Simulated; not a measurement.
What does this script print? It uses the program's Python interface.

`mgte2.xyz`
```text
12
Lattice="7.025 0.0 0.0 0.0 7.025 0.0 0.0 0.0 7.025" Properties=species:S:1:pos:R:3 pbc="T T T"
Mg    0.00000000    0.00000000    0.00000000
Mg    3.51250000    0.00000000    3.51250000
Mg    3.51250000    3.51250000    0.00000000
Mg    0.00000000    3.51250000    3.51250000
Te    2.73272500    2.73272500    2.73272500
Te    0.77977500    4.29227500    6.24522500
Te    6.24522500    0.77977500    4.29227500
Te    4.29227500    6.24522500    0.77977500
Te    4.29227500    4.29227500    4.29227500
Te    6.24522500    2.73272500    0.77977500
Te    0.77977500    6.24522500    2.73272500
Te    2.73272500    0.77977500    6.24522500
```

`scf.py`
```python
"""Single point of MgTe2."""

from pathlib import Path
import sys

import dft as az
import numpy as np

xtal = az.Crystal.from_extxyz("mgte2.xyz")

# functional, basis and sampling
calculation = xtal.calculation()
calculation = calculation.mixing("broyden", ndim=4, beta=0.2)
calculation = calculation.scf(tolerance=1e-07, max_iterations=60, extra_bands=6).basis(20 * az.Ry)
calculation = calculation.kpoints(mesh=(3, 3, 3))
calculation = calculation.occupations("fixed")
calculation = calculation.functional("pbesol", dispersion="d3bj")
calculation = calculation.stress().populations()
calculation = calculation.forces()
calculation = calculation.xc_energy_on_converged_density(["pbe", "blyp", "lda"])
try:
    result = calculation.run()
except az.NonConvergedError as error:
    sys.exit(f"no convergence: {error}")
except az.RefusalError as error:
    sys.exit(f"input refused: {error}")
rep = result.report

print(f"free energy      {rep['free_energy_ev']:.5f} eV")
print(f"per atom         {rep['free_energy_ev'] / len(result.lattice.sites):.5f} eV")
print(f"SCF iterations   {rep['n_iterations']}  (converged: {rep['converged']})")

# the stress is positive in compression
print("pressure by term (GPa)")
for term, tensor in rep["stress_terms_gpa"].items():
    print(f"  {term:28s} {np.trace(np.array(tensor)) / 3:12.3f}")
print(f"  {'total':28s} {np.trace(np.array(rep['stress_gpa'])) / 3:12.3f}")

files = Path(result.write_results("tables"))
print((files / "populations.tsv").read_text())

if result.unlabelled_reasons:
    print("not a label:", result.unlabelled_reasons)
else:
    print(result.training_frame().splitlines()[0], "atoms in the frame")

for entry in rep.get("xc_energy_on_converged_density", []):
    print(entry["functional"], {k: round(v, 3) for k, v in entry.items() if isinstance(v, float)})

# forces, one row an atom
print("forces (eV/A)")
for site, force in zip(result.lattice.sites, rep["forces_ev_ang"]):
    print(f"  {site.symbol:2s} {force[0]:9.4f} {force[1]:9.4f} {force[2]:9.4f}")
```

Running `python scf.py` prints:
```text
DeckWarning: basis.ecutwfc = 272.11386245988 eV is below the records' recommended 420 eV, and the density's cutoff is lower with it unless basis.ecutrho_ratio is high enough to keep the records' density cutoff: compare with a run at a higher cutoff
DeckWarning: output.stress: scf.convergence.dr2_threshold = 1e-7 eV (the SCF's general default) is looser than the 1.2e-9 eV advised for a printed stress (1e-10 eV for each atom of the cell: 12). What an SCF threshold leaves in a stress goes as its square root, and in the free energy as the threshold itself, and one threshold admits the most on a small cell: of the crystals measured, under no hybrid functional and no lock of the moments, on runs that ended without the residual-converged pass, [...]
free energy      -62869.10659 eV
per atom         -5239.09222 eV
SCF iterations   10  (converged: True)
pressure by term (GPa)
  kinetic                           547.991
  hartree                          1344.150
  ewald                           -2447.876
  local_pseudopotential            1561.554
  nonlocal_pseudopotential         -330.694
  augmentation                     -550.326
  nlcc                             -188.749
  hubbard                             0.000
  exx                                 0.000
  electric_field                      0.000
  mag_constraint                      0.000
  xc                                 53.417
  dispersion                         -2.086
  external_charges                    0.000
  augmentation_tail                   0.013
  scf_correction                     -0.001
  pulay_correction                   10.736
  total                              -1.871
# site	symbol	l	j	q
# orbitals = lowdin
# n_electrons = 168.000000
# spilling = 0.005828
0	Mg	0_2S	-	1.998618
0	Mg	0_3S	-	0.681040
0	Mg	1_2P	-	5.999509
1	Mg	0_2S	-	1.998618
1	Mg	0_3S	-	0.681040
1	Mg	1_2P	-	5.999509
2	Mg	0_2S	-	1.998618
2	Mg	0_3S	-	0.681040
2	Mg	1_2P	-	5.999509
3	Mg	0_2S	-	1.998618
3	Mg	0_3S	-	0.681040
3	Mg	1_2P	-	5.999509
4	Te	0_5S	-	1.885484
4	Te	1_5P	-	4.653964
4	Te	2_4D	-	9.998576
5	Te	0_5S	-	1.885484
5	Te	1_5P	-	4.653964
5	Te	2_4D	-	9.998576
6	Te	0_5S	-	1.885484
6	Te	1_5P	-	4.653964
6	Te	2_4D	-	9.998576
7	Te	0_5S	-	1.885484
7	Te	1_5P	-	4.653964
7	Te	2_4D	-	9.998576
8	Te	0_5S	-	1.885484
8	Te	1_5P	-	4.653964
8	Te	2_4D	-	9.998576
9	Te	0_5S	-	1.885484
9	Te	1_5P	-	4.653964
9	Te	2_4D	-	9.998576
10	Te	0_5S	-	1.885484
10	Te	1_5P	-	4.653964
10	Te	2_4D	-	9.998576
11	Te	0_5S	-	1.885484
11	Te	1_5P	-	4.653964
11	Te	2_4D	-	9.998576

12 atoms in the frame
pbe {'e_xc_with_core_ev': -40114.418}
blyp {'e_xc_with_core_ev': -40264.36}
lda {'e_xc_with_core_ev': -38803.919}
forces (eV/A)
  Mg    0.0000   -0.0000   -0.0000
  Mg    0.0000   -0.0000    0.0000
  Mg    0.0000   -0.0000    0.0000
  Mg    0.0000   -0.0000    0.0000
  Te   -0.3152   -0.3152   -0.3152
  Te    0.3152    0.3152   -0.3152
  Te   -0.3152    0.3152    0.3152
  Te    0.3152   -0.3152    0.3152
  Te    0.3152    0.3152    0.3152
  Te   -0.3152   -0.3152    0.3152
  Te    0.3152   -0.3152   -0.3152
  Te   -0.3152    0.3152   -0.3152
```
(Warnings from the package without file and line, shortened.)

Notes:
- The settings weren't tested for convergence.
- The cutoff lies under the one recommended for these potentials.
- Under the recommended cutoff a pressure can be off by several GPa, even in sign.
- Pressure is positive in compression.
- The starting cell is as deposited in a crystallographic database; the results hold for this polymorph, which needn't be the stable one.

(Lines on the test bed's own set-up are left out of the output.)

Of two timed runs behind this (inputs of 12 atoms), the shorter took 4 s of wall time and the longer 4.5 s, on one thread (processor not recorded). The program was a development build.
